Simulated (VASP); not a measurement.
# Find the fault: Si, cohesive energy

Si, Fd-3m (no. 227), 2 atoms in the cell. PBEsol; PAW potentials Si (PBE set).

The run ends normally, but its results are wrong: cohesive energy 4.312 in place of 4.957 eV/atom.

The input:

INCAR.step1:
```
ALGO = All ; EDIFF = 1E-6
ENCUT = 320 ; GGA = PS
ISEARCH = 1 ; ISMEAR = 0
ISPIN = 2 ; ISYM = 0
LASPH = T ; LCHARG = F
LMAXMIX = 4 ; LREAL = F
LWAVE = F ; MAGMOM = 2
NBANDS = 8 ; NELM = 300
PREC = Accurate ; SIGMA = 0.002
```

INCAR.step2:
```
ALGO = Normal ; EDIFF = 1E-6
ENCUT = 320 ; GGA = PS
ISMEAR = 0 ; KPAR = 4
LASPH = T ; LCHARG = F
LREAL = F ; LWAVE = F
NELM = 120 ; PREC = Accurate
SIGMA = 0.05
```

KPOINTS.step1:
```
Automatic mesh
0
Gamma
  1 1 1
  0 0 0
```

KPOINTS.step2:
```
Automatic mesh
0
Gamma
  7 7 7
  0 0 0
```

POSCAR.step1:
```
Si
1.0
    3.5000000000      0.0000000000      0.0000000000
    0.0000000000      3.9000000000      0.0000000000
    0.0000000000      0.0000000000      4.3000000000
Si
1
Direct
    0.5000000000      0.5000000000      0.5000000000
```

POSCAR.step2:
```
Si
1.0
    3.8433403349      0.0000000000      0.0000000000
    1.9216701674      3.3284303654      0.0000000000
    1.9216701674      1.1094767885      3.1380742428
Si
2
Direct
    0.5000000000      0.5000000000      0.5000000000
    0.7500000000      0.7500000000      0.7500000000
```

Commands (each step's output is kept before the next begins):
```
cat potpaw_PBE.64/Si/POTCAR > POTCAR
cp INCAR.step1 INCAR
cp KPOINTS.step1 KPOINTS
cp POSCAR.step1 POSCAR
mpirun -np 4 vasp_gam > vasp.out
rm WAVECAR CHG
cp INCAR.step2 INCAR
cp KPOINTS.step2 KPOINTS
cp POSCAR.step2 POSCAR
mpirun -np 4 vasp_std > vasp.out
```

## Answer

Cause: box of the atom far too small (3.5 Å). The atom overlaps its periodic images, so it isn't free.

Box of the free atom (Å): 3.5 becomes 12.

Changes that mend it:
```
(POSCAR.step1)
-    3.5000000000      0.0000000000      0.0000000000
-    0.0000000000      3.9000000000      0.0000000000
-    0.0000000000      0.0000000000      4.3000000000
+   12.0000000000      0.0000000000      0.0000000000
+    0.0000000000     12.4000000000      0.0000000000
+    0.0000000000      0.0000000000     12.8000000000
```

The working inputs serve as the yardstick here. Their own meshes and cutoffs needn't be converged.

Time and hardware: 3 timed runs behind this (inputs of 2 atoms) took 3.4 s to 10 min of wall time each, on 4 MPI ranks of AMD EPYC 7R13 (Zen 3). Of these: PBEsol relaxation, 10 min. The hosts were shared with other jobs.
